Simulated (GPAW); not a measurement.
## Hf: equation of state with r2SCAN+D4

Hf:

```
CELL_PARAMETERS angstrom
-1.80500 1.80500 1.80500
1.80500 -1.80500 1.80500
1.80500 1.80500 -1.80500
ATOMIC_POSITIONS crystal
Hf 0.00000 0.00000 0.00000
```

This isn't the form of Hf at room conditions, which is hcp.

```
Program             : GPAW 26.7.0
Task                : equation of state
Functional          : r2SCAN
Dispersion          : D4
Potentials or basis : GPAW PAW data sets (gpaw-data 1.2.1)
Cutoff              : 600 eV
Basis               : pw
k mesh              : 10 × 10 × 10
Occupations         : fermi-dirac, width 0.05 eV
Spin                : no spin polarisation
Maxiter             : 150
Eos scales          : [0.94, 0.96, 0.98, 1.0, 1.02, 1.04, 1.06]
```

The equilibrium volume is 22.23 Å³/atom (rough: see the caveat) and the bulk modulus is 107 GPa (rough).

Energy against volume, from the lowest point:
```tsv
volume (Å³/atom)	energy (meV/atom)
22.112	0.00
22.582	1.62
23.052	9.36
23.523	22.71
23.993	41.24
24.464	64.53
24.934	91.87
```

Wall time 3.7 min on 1 thread of Arm Neoverse V1, with other jobs on the host, peak memory 0.86 GiB.

Caveat: the PAW data sets were made with another functional, which shifts forces and pressure a little. The run has no spin-orbit coupling, so splittings on Hf are missing.
